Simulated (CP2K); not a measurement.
# NbRh under changes of volume

One of the cells (15.249 Å³/atom); the others are scaled copies at fixed shape and fractional positions:

```
Rh Nb
1.0
     4.51000    0.00000    0.00000
     0.00000    2.81300    0.00000
     0.00000    0.00000    4.80800
Rh Nb
2 2
Direct
  0.75000 0.50000 0.32800
  0.25000 0.50000 0.67200
  0.75000 0.00000 0.81800
  0.25000 0.00000 0.18200
```

```yaml
Program: CP2K 2026.2
Functional: PBEsol
Potentials_or_basis: POTENTIAL_UZH Rh GTH-PBE-q17, Nb GTH-PBE-q13; TZVP-MOLOPT-PBE-GTH basis
Density_cutoff: 6123 eV
k_mesh: 6 × 9 × 6
Occupations: fermi-dirac, width 0.05 eV
Spin: no spin polarisation
```

| volume (Å³/atom) | energy over the lowest point (meV/atom) | pressure (GPa) | largest force (eV/Å) |
| --- | --- | --- | --- |
| 14.334 | 75.72 | 22.5 | 0.727 |
| 14.639 | 39.52 | 15.7 | 0.701 |
| 14.944 | 15.64 | 9.6 | 0.677 |
| 15.249 | 2.84 | 4.1 | 0.655 |
| 15.554 | 0.00 | -0.9 | 0.634 |
| 15.859 | ? | ? | ? |
| 16.164 | 20.21 | -9.3 | 0.598 |

Problem. What does the run at 15.859 Å³/atom give?

Solution. Energy over the lowest point 6.09 meV/atom; pressure -5.3 GPa; largest force 0.616 eV/Å.

Worked out: A Birch-Murnaghan fit of order 3 (a polynomial in V^(-2/3)) to the other rows has its minimum at 15.49 Å³/atom with B0 = V·E''(V) = 243 GPa and B' = 4.4 at fixed shape and positions, which overstates the stiffness. It gives 6.08 meV/atom at 15.859 Å³/atom, against the run's 6.09, and -dE/dV = -5.4 GPa, against -5.3.

Energies are extrapolated to zero smearing.

Caveats: the potentials were made for another functional, which shifts forces and pressure; the basis of atomic orbitals isn't converged, which shifts pressures, moduli and gaps.

Cost: 7 timed runs behind this (PBEsol single point; inputs of 4 atoms) took 55 to 86 s of wall time each (median 65 s), on 3 MPI ranks of Intel Xeon Platinum 8559C (Emerald Rapids). Launch command: `OMP_NUM_THREADS=1 mpirun -n 3 cp2k.psmp -i nbrh_eos.inp -o nbrh_eos.out`. The hosts were shared, so the times are rough.
